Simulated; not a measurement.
# NbIr: convergence with LAPW's plane-wave cutoff

How much do the results for NbIr depend on LAPW's plane-wave cutoff?

Program: an electronic-structure code. Level of theory: DFT, PBE, all-electron LAPW, scalar-relativistic. These are calculated values, not measurements.

3 further runs of the same task are left out: 3 that didn't finish.

## Step 1: The system as given

Symmetry: P4/mmm, No. 123, tetragonal system. The conventional cell has a = 2.848 Å, b = 2.848 Å, c = 3.863 Å, α = 90.00°, β = 90.00°, γ = 90.00°. Nb (site symmetry 4/mmm) is surrounded by 8 Ir at 2.79 Å and 4 Nb at 2.85 Å. Around Ir (site symmetry 4/mmm) lie 8 Nb at 2.79 Å and 4 Ir at 2.85 Å.

As a file:

```
CELL_PARAMETERS angstrom
2.84800 0.00000 0.00000
0.00000 2.84800 0.00000
0.00000 0.00000 3.86300
ATOMIC_POSITIONS crystal
Nb 0.50000 0.50000 0.50000
Ir 0.00000 0.00000 0.00000
```

The cell comes from a crystallographic database entry that wasn't checked; take it as a given geometry, which may be far from equilibrium.

Atoms are numbered in the order of the input: Nb1, Ir2.

## Step 2: With plane-wave cutoff typed as 220 eV

Contents of input.yaml:

```yaml
crystal:
  lattice:
    - [2.848, 0.0, 0.0]
    - [0.0, 2.848, 0.0]
    - [0.0, 0.0, 3.863]
  atoms:
    - { symbol: Nb, position: [0.5, 0.5, 0.5] }
    - { symbol: Ir, position: [0.0, 0.0, 0.0] }
kpoints:
  mp_grid: { grid: [14, 14, 11] }
scf:
  occupations: { method: fermi_dirac, width: 0.08 }
hamiltonian:
  xc: pbe
  pseudopotentials: { kind: all_electron, lapw: { basis_error: 0.00025 } }
output:
  forces: true
  stress: true
  eigenvalues: true
basis:
  ecutwfc: 220
```

Started as:

```
> dft run input.yaml --threads 1 --pin off --max-ram 2048MiB --backend cpu --events-out ev --progress --plain --runs-dir out
```

Output:

```text
LAPW: plane waves up to 7.599 Å⁻¹, error target 2.5e-4 eV per atom; small_component_spin mean_spin; the cutoff is typed (target and bands ask for 291.0 eV, largest radius times wave number 10.8, largest estimated error of a free atom 1.7e-3 eV); Nb in spheres of 1.366 Å, 31 of its electrons in bands, Dirac shells []; Ir in spheres of 1.424 Å, 41 of its electrons in bands, Dirac shells []
Engine: dft
Pseudopotentials: kind: all_electron
Pseudopotential: Nb, LAPW, valence charge 31, Koelling and Harmon's equation, gaussian nucleus
Pseudopotential: Ir, LAPW, valence charge 41, Koelling and Harmon's equation, gaussian nucleus
Functional definition: PBE
  parameter kappa = 0.804
  parameter beta = 0.06672455060314922
  exchange = pbe_x(kappa = kappa, mu = beta*pi^2/3)
  correlation = pbe_c(beta = beta)
Crystal: 2 atoms, lattice volume = 31.333 Å³
Basis set: ecut = 220.00000000000003 eV, 229 PW (Γ), exchange–correlation at level 2
Bands: 44, of which v1, the nominal top of the filled ones, is band 36 counted from 1 (35 counted from 0)
Symmetry: 16 space group operations
Space group: P4/mmm (ITA 123), of the structure as read, at distance tolerance 3.2e-5 Å
k-points: 216 of 2156
Non-local potential: Nb, projectors of the file, none
Non-local potential: Ir, projectors of the file, none
Initial density: superposition of atomic densities (chi_scale 0.1, normalization cell, long waves kept (reshape's long-wave potential 0.00 eV rms))
Initial wavefunctions: plane waves of lowest kinetic energy (no species holds an atomic orbital)
Functional: x = pbe(κ = 0.804, μ = 0.2195149727645171), c = pbe(β = 0.06672455060314922)
iter 1 solved again at ethr=4.54e-3 eV; its pass at ethr=1.00e-1 eV (dr2=3.27e0 eV) is discarded
SCF iter   1: F=—  HF=-588974.059890 eV  |F-HF|=—  |Δ(HF+E_count)|=         —  Δρ=7.31e-2  dr2=3.27e0  ethr=4.54e-3  ⟨swp⟩=2.0  Hψ=57180  notcnv=0
preconditioner: auto → Kerker (q_TF=auto, 3.134 Å⁻¹)  [metal: Δε(μ)=0.004 eV  Ē_g=10.599 eV  σ=0.080 eV  W_gap=0.01  n_scr=18 (ndim 8)  ℏωp=24.8 eV  f_vac=0.000  D(μ)=1.36/eV (n_scr^D=14)]
iter 2 solved again at ethr=3.34e-4 eV; its pass at ethr=4.54e-3 eV (dr2=2.40e-1 eV) is discarded
SCF iter   2: F=—  HF=-588973.007854 eV  |F-HF|=—  |Δ(HF+E_count)|=    1.05e0  Δρ=2.47e-2  dr2=2.40e-1  ethr=3.34e-4  ⟨swp⟩=2.0  Hψ=45685  notcnv=0
SCF iter   3: F=—  HF=-588972.897138 eV  |F-HF|=—  |Δ(HF+E_count)|=   1.11e-1  Δρ=3.14e-2  dr2=6.37e-1  ethr=3.34e-4  ⟨swp⟩=2.0  Hψ=28113  notcnv=0
SCF iter   4: F=—  HF=-588972.793014 eV  |F-HF|=—  |Δ(HF+E_count)|=   1.04e-1  Δρ=1.69e-2  dr2=1.74e-1  ethr=3.34e-4  ⟨swp⟩=2.0  Hψ=25038  notcnv=0
SCF iter   5: F=—  HF=-588972.773385 eV  |F-HF|=—  |Δ(HF+E_count)|=         —  Δρ=5.22e-3  dr2=1.63e-2  ethr=2.42e-4  ⟨swp⟩=2.0  Hψ=25038  notcnv=0
the basis was enlarged: its passes take 2.4 MiB over the memory plan, 1 of 1 planned eigensolver slots
SCF iter   6: F=—  HF=-588972.771730 eV  |F-HF|=—  |Δ(HF+E_count)|=   1.65e-3  Δρ=1.87e-3  dr2=1.99e-3  ethr=2.26e-5  ⟨swp⟩=2.0  Hψ=27946  notcnv=0
SCF iter   7: F=—  HF=-588972.771725 eV  |F-HF|=—  |Δ(HF+E_count)|=   4.93e-6  Δρ=1.03e-3  dr2=7.64e-4  ethr=2.76e-6  ⟨swp⟩=2.0  Hψ=27946  notcnv=0
SCF iter   8: F=—  HF=-588972.771602 eV  |F-HF|=—  |Δ(HF+E_count)|=   1.23e-4  Δρ=3.73e-4  dr2=7.58e-5  ethr=1.06e-6  ⟨swp⟩=2.0  Hψ=27946  notcnv=0
SCF iter   9: F=—  HF=-588972.771596 eV  |F-HF|=—  |Δ(HF+E_count)|=   5.71e-6  Δρ=8.98e-5  dr2=5.97e-6  ethr=1.05e-7  ⟨swp⟩=2.0  Hψ=27946  notcnv=0
SCF iter  10: F=—  HF=-588972.771595 eV  |F-HF|=—  |Δ(HF+E_count)|=   8.92e-7  Δρ=4.55e-5  dr2=1.01e-6  ethr=8.30e-9  ⟨swp⟩=2.0  Hψ=27946  notcnv=0
SCF iter  11: F=—  HF=-588972.771595 eV  |F-HF|=—  |Δ(HF+E_count)|=   2.86e-7  Δρ=1.36e-5  dr2=1.07e-7  ethr=1.40e-9  ⟨swp⟩=2.0  Hψ=27946  notcnv=0
SCF iter  12: F=-588972.771595 eV  HF=-588972.771595 eV  |F-HF|=7.68e-9  |Δ(HF+E_count)|=   2.70e-8  Δρ=4.58e-6  dr2=1.03e-8  ethr=1.48e-10  ⟨swp⟩=2.0  Hψ=27946  notcnv=0
SCF 1 converged in 12 iterations: F = -588972.771595 eV  dr2 = 1.03e-8
the basis misses lapw.basis_error, or isn't shown to meet it; the report's basis errors tell why
SCF converged after 12 iterations
Free energy (F): -588972.771595 eV
Harris-Foulkes:  -588972.771595 eV  (|F-HF|=7.68e-9)
Internal energy: -588972.737973 eV  (E = F + TS)
E sigma→0 (E₀):  -588972.754784 eV
Entropy (-TS):   -0.033622 eV (-16.811 meV/atom)
Fermi energy:    25.892027 eV
--- Per-component energies (eV) ---
  E_band       = -7442.768113
  E_kinetic    = 656371.787656
  E_xc         = -12716.273075
  E_electrostatic = -1232628.252554  (all electrons and nuclei)
  E_smearing   = -0.033622  (= −TS)
  E_closure    = 0.000000  (closes the sum)
  E_atoms      = -588952.291334  (free atoms, spherical and without spin; not in F)
  Σ components = -588972.771595   (vs F -588972.771595, Δ=0.00e0)
  Basis errors (estimates in eV, not in F): energy 4.7e-4 per atom: plane waves 4.6e-4 (3.3e-4 summed), levels above the bands 1.7e-68, relativity 1.1e-8, radial functions 1.1e-5, core shells 8.9e-8; eigenvalues (radial functions only) 3.0e-7; not estimated: angular momenta, meshes, grids; target (lapw.basis_error) 2.5e-4, missed at the typed basis.ecutwfc; muffin-tin radii Nb 1.366 Å, Ir 1.424 Å
--- Forces (eV/Å), atoms counted from 1 ---
  atom   1  Nb    -0.00000000     0.00000000     0.00000000
  atom   2  Ir    -0.00000000     0.00000000     0.00000000
  max |Σ_I F_I| component: 3.20e-30 eV/Å
--- Stress (GPa, compression-positive) ---
        6.635029       0.000000       0.000000
        0.000000       6.635029       0.000000
        0.000000       0.000000       7.053016
  P = ⅓ Tr σ = 6.7744 GPa (67.744 kbar)
--- Band table (eV; the first three rows and the last of 216) ---
  k-point 0: bands = ["-409.2978", "-317.1915", "-317.1749", "-317.1749", "-258.8364", "-258.8246", "-258.8053", "-258.8053", "-258.7578", "-166.7772", "-166.7671", "-166.7658", "-166.7658", "-166.7463", "-66.1051", "-30.5009", "-30.4972", "-30.4972", "-30.4900", "-30.4538", "-30.4538", "-30.4423", "-28.9622", "-23.0170", "-22.8566", "-22.8566", "-5.0643", "-4.5225", "-4.5225", "17.3993", "19.9753", "20.3876", "23.6298", "23.6298", "24.9182", "25.6142", "27.3923", "29.7118", "30.3332", "30.3785", "30.3785", "37.4046", "37.4046", "38.9044"]
  k-point 1: bands = ["-409.2978", "-317.1915", "-317.1749", "-317.1749", "-258.8364", "-258.8246", "-258.8053", "-258.8053", "-258.7578", "-166.7772", "-166.7671", "-166.7658", "-166.7658", "-166.7463", "-66.1051", "-30.5009", "-30.4972", "-30.4972", "-30.4900", "-30.4538", "-30.4538", "-30.4423", "-28.9628", "-23.0157", "-22.8565", "-22.8565", "-5.0728", "-4.5232", "-4.5232", "17.5200", "20.0514", "20.4351", "23.6833", "23.6833", "24.8082", "25.6312", "27.2238", "29.3683", "30.1245", "30.1245", "30.2964", "37.7918", "37.7918", "39.1358"]
  k-point 2: bands = ["-409.2978", "-317.1915", "-317.1749", "-317.1749", "-258.8364", "-258.8246", "-258.8053", "-258.8053", "-258.7578", "-166.7772", "-166.7671", "-166.7658", "-166.7658", "-166.7463", "-66.1051", "-30.5009", "-30.4972", "-30.4972", "-30.4900", "-30.4538", "-30.4538", "-30.4423", "-28.9645", "-23.0123", "-22.8563", "-22.8563", "-5.0954", "-4.5249", "-4.5249", "17.8680", "20.2693", "20.5726", "23.8377", "23.8377", "24.5092", "25.6779", "26.6948", "28.5919", "29.5077", "29.5077", "30.1970", "38.8065", "38.8065", "39.7970"]
  k-point 215: bands = ["-409.2978", "-317.1915", "-317.1749", "-317.1749", "-258.8364", "-258.8246", "-258.8053", "-258.8053", "-258.7578", "-166.7772", "-166.7671", "-166.7658", "-166.7658", "-166.7463", "-66.0826", "-30.5000", "-30.5000", "-30.4997", "-30.4880", "-30.4533", "-30.4533", "-30.4434", "-28.7377", "-23.0850", "-23.0850", "-22.9679", "-5.3757", "-5.3757", "-4.9192", "21.2053", "22.1332", "22.3265", "22.3265", "23.8854", "23.8854", "24.7187", "27.3266", "28.4305", "31.8471", "32.6468", "35.9211", "35.9211", "36.9714", "36.9714"]
```

Wall time 1.9 min (1 thread of Arm Neoverse V1, shared host); peak memory 0.94 GiB.

This run gives: pressure 6.77 GPa; no gap.

## Step 3: With plane-wave cutoff typed as 320 eV

input.yaml: that of step 2 with these lines changed.

```diff
@@ -20,2 +20,2 @@
 basis:
-  ecutwfc: 220
+  ecutwfc: 320
```

Started as:

```
> dft run input.yaml --threads 1 --pin off --max-ram 2048MiB --backend cpu --events-out ev --progress --plain --runs-dir out
```

Output:

```text
LAPW: plane waves up to 9.165 Å⁻¹, error target 2.5e-4 eV per atom; small_component_spin mean_spin; the cutoff is typed (target and bands ask for 291.0 eV, largest radius times wave number 13.1, largest estimated error of a free atom 4.7e-5 eV); Nb in spheres of 1.366 Å, 31 of its electrons in bands, Dirac shells []; Ir in spheres of 1.424 Å, 41 of its electrons in bands, Dirac shells []
[... 9 set-up lines as earlier in the session ...]
Crystal: 2 atoms, lattice volume = 31.333 Å³
Basis set: ecut = 319.99999999999994 eV, 387 PW (Γ), exchange–correlation at level 2
Bands: 44, of which v1, the nominal top of the filled ones, is band 36 counted from 1 (35 counted from 0)
[... 2 set-up lines as earlier in the session ...]
k-points: 216 of 2156
[... 5 set-up lines as earlier in the session ...]
iter 1 solved again at ethr=4.54e-3 eV; its pass at ethr=1.00e-1 eV (dr2=3.27e0 eV) is discarded
SCF iter   1: F=—  HF=-588974.060593 eV  |F-HF|=—  |Δ(HF+E_count)|=         —  Δρ=7.34e-2  dr2=3.27e0  ethr=4.54e-3  ⟨swp⟩=2.0  Hψ=57269  notcnv=0
preconditioner: auto → Kerker (q_TF=auto, 3.134 Å⁻¹)  [metal: Δε(μ)=0.004 eV  Ē_g=10.599 eV  σ=0.080 eV  W_gap=0.01  n_scr=18 (ndim 8)  ℏωp=24.8 eV  f_vac=0.000  D(μ)=1.36/eV (n_scr^D=14)]
iter 2 solved again at ethr=3.33e-4 eV; its pass at ethr=4.54e-3 eV (dr2=2.40e-1 eV) is discarded
SCF iter   2: F=—  HF=-588973.008609 eV  |F-HF|=—  |Δ(HF+E_count)|=    1.05e0  Δρ=2.51e-2  dr2=2.40e-1  ethr=3.33e-4  ⟨swp⟩=2.0  Hψ=45936  notcnv=0  defer=1
SCF iter   3: F=—  HF=-588972.897945 eV  |F-HF|=—  |Δ(HF+E_count)|=   1.11e-1  Δρ=3.15e-2  dr2=6.36e-1  ethr=3.33e-4  ⟨swp⟩=2.0  Hψ=28333  notcnv=0
SCF iter   4: F=—  HF=-588972.793880 eV  |F-HF|=—  |Δ(HF+E_count)|=   1.04e-1  Δρ=1.69e-2  dr2=1.74e-1  ethr=3.33e-4  ⟨swp⟩=2.0  Hψ=25048  notcnv=0
SCF iter   5: F=—  HF=-588972.774300 eV  |F-HF|=—  |Δ(HF+E_count)|=         —  Δρ=5.22e-3  dr2=1.63e-2  ethr=2.42e-4  ⟨swp⟩=2.0  Hψ=25144  notcnv=0
the basis was enlarged: its passes take 1.7 MiB over the memory plan, 1 of 1 planned eigensolver slots
SCF iter   6: F=—  HF=-588972.772640 eV  |F-HF|=—  |Δ(HF+E_count)|=   1.66e-3  Δρ=1.87e-3  dr2=1.99e-3  ethr=2.26e-5  ⟨swp⟩=2.0  Hψ=27946  notcnv=0
SCF iter   7: F=—  HF=-588972.772635 eV  |F-HF|=—  |Δ(HF+E_count)|=   5.53e-6  Δρ=1.03e-3  dr2=7.65e-4  ethr=2.77e-6  ⟨swp⟩=2.0  Hψ=27946  notcnv=0
SCF iter   8: F=—  HF=-588972.772512 eV  |F-HF|=—  |Δ(HF+E_count)|=   1.23e-4  Δρ=3.73e-4  dr2=7.57e-5  ethr=1.06e-6  ⟨swp⟩=2.0  Hψ=27946  notcnv=0
SCF iter   9: F=—  HF=-588972.772506 eV  |F-HF|=—  |Δ(HF+E_count)|=   5.78e-6  Δρ=8.99e-5  dr2=5.96e-6  ethr=1.05e-7  ⟨swp⟩=2.0  Hψ=27946  notcnv=0
SCF iter  10: F=—  HF=-588972.772505 eV  |F-HF|=—  |Δ(HF+E_count)|=   8.87e-7  Δρ=4.56e-5  dr2=1.01e-6  ethr=8.28e-9  ⟨swp⟩=2.0  Hψ=27946  notcnv=0
SCF iter  11: F=—  HF=-588972.772505 eV  |F-HF|=—  |Δ(HF+E_count)|=   2.88e-7  Δρ=1.36e-5  dr2=1.07e-7  ethr=1.40e-9  ⟨swp⟩=2.0  Hψ=27946  notcnv=0
SCF iter  12: F=-588972.772505 eV  HF=-588972.772505 eV  |F-HF|=7.92e-9  |Δ(HF+E_count)|=   2.67e-8  Δρ=4.60e-6  dr2=1.04e-8  ethr=1.49e-10  ⟨swp⟩=2.0  Hψ=27946  notcnv=0
SCF 1 converged in 12 iterations: F = -588972.772505 eV  dr2 = 1.04e-8
SCF converged after 12 iterations
Free energy (F): -588972.772505 eV
Harris-Foulkes:  -588972.772505 eV  (|F-HF|=7.92e-9)
Internal energy: -588972.738882 eV  (E = F + TS)
E sigma→0 (E₀):  -588972.755693 eV
Entropy (-TS):   -0.033622 eV (-16.811 meV/atom)
Fermi energy:    25.891986 eV
--- Per-component energies (eV) ---
  E_band       = -7442.765610
  E_kinetic    = 656371.785929
  E_xc         = -12716.273213
  E_electrostatic = -1232628.251598  (all electrons and nuclei)
  E_smearing   = -0.033622  (= −TS)
  E_closure    = 0.000000  (closes the sum)
  E_atoms      = -588952.291334  (free atoms, spherical and without spin; not in F)
  Σ components = -588972.772505   (vs F -588972.772505, Δ=0.00e0)
  Basis errors (estimates in eV, not in F): energy 2.7e-5 per atom: plane waves 1.6e-5 (8.2e-6 summed), levels above the bands 1.7e-68, relativity 1.2e-8, radial functions 1.1e-5, core shells 8.9e-8; eigenvalues (radial functions only) 2.7e-7; not estimated: angular momenta, meshes, grids; target (lapw.basis_error) 2.5e-4; muffin-tin radii Nb 1.366 Å, Ir 1.424 Å
--- Forces (eV/Å), atoms counted from 1 ---
  atom   1  Nb     0.00000000     0.00000000     0.00000000
  atom   2  Ir     0.00000000    -0.00000000     0.00000000
  max |Σ_I F_I| component: 2.37e-30 eV/Å
--- Stress (GPa, compression-positive) ---
        6.630685       0.000000       0.000000
        0.000000       6.630685       0.000000
        0.000000       0.000000       7.048559
  P = ⅓ Tr σ = 6.7700 GPa (67.700 kbar)
--- Band table (eV; the first three rows and the last of 216) ---
  k-point 0: bands = ["-409.2977", "-317.1914", "-317.1748", "-317.1748", "-258.8364", "-258.8245", "-258.8053", "-258.8053", "-258.7578", "-166.7771", "-166.7670", "-166.7657", "-166.7657", "-166.7462", "-66.1051", "-30.5009", "-30.4972", "-30.4972", "-30.4900", "-30.4538", "-30.4538", "-30.4423", "-28.9621", "-23.0169", "-22.8565", "-22.8565", "-5.0643", "-4.5225", "-4.5225", "17.3993", "19.9753", "20.3876", "23.6298", "23.6298", "24.9181", "25.6141", "27.3923", "29.7118", "30.3331", "30.3784", "30.3784", "37.4046", "37.4046", "38.9043"]
  k-point 1: bands = ["-409.2977", "-317.1914", "-317.1748", "-317.1748", "-258.8364", "-258.8245", "-258.8053", "-258.8053", "-258.7578", "-166.7771", "-166.7670", "-166.7657", "-166.7657", "-166.7462", "-66.1051", "-30.5009", "-30.4972", "-30.4972", "-30.4900", "-30.4538", "-30.4538", "-30.4423", "-28.9627", "-23.0156", "-22.8565", "-22.8565", "-5.0727", "-4.5231", "-4.5231", "17.5200", "20.0514", "20.4351", "23.6832", "23.6832", "24.8081", "25.6311", "27.2238", "29.3683", "30.1245", "30.1245", "30.2963", "37.7918", "37.7918", "39.1357"]
  k-point 2: bands = ["-409.2977", "-317.1914", "-317.1748", "-317.1748", "-258.8364", "-258.8245", "-258.8053", "-258.8053", "-258.7578", "-166.7771", "-166.7670", "-166.7657", "-166.7657", "-166.7462", "-66.1050", "-30.5009", "-30.4972", "-30.4972", "-30.4900", "-30.4538", "-30.4538", "-30.4423", "-28.9644", "-23.0122", "-22.8562", "-22.8562", "-5.0954", "-4.5249", "-4.5249", "17.8680", "20.2693", "20.5726", "23.8377", "23.8377", "24.5091", "25.6779", "26.6948", "28.5919", "29.5076", "29.5076", "30.1969", "38.8065", "38.8065", "39.7969"]
  k-point 215: bands = ["-409.2977", "-317.1914", "-317.1748", "-317.1748", "-258.8364", "-258.8245", "-258.8053", "-258.8053", "-258.7578", "-166.7771", "-166.7670", "-166.7657", "-166.7657", "-166.7462", "-66.0825", "-30.5000", "-30.5000", "-30.4997", "-30.4880", "-30.4533", "-30.4533", "-30.4434", "-28.7376", "-23.0850", "-23.0850", "-22.9679", "-5.3756", "-5.3756", "-4.9192", "21.2052", "22.1332", "22.3265", "22.3265", "23.8854", "23.8854", "24.7187", "27.3265", "28.4305", "31.8470", "32.6468", "35.9210", "35.9210", "36.9714", "36.9714"]
```

Wall time 2.5 min (1 thread of Arm Neoverse V1, shared host); peak memory 1.1 GiB.

Read from it: pressure 6.77 GPa; no gap.

[end of part 1 of 2]
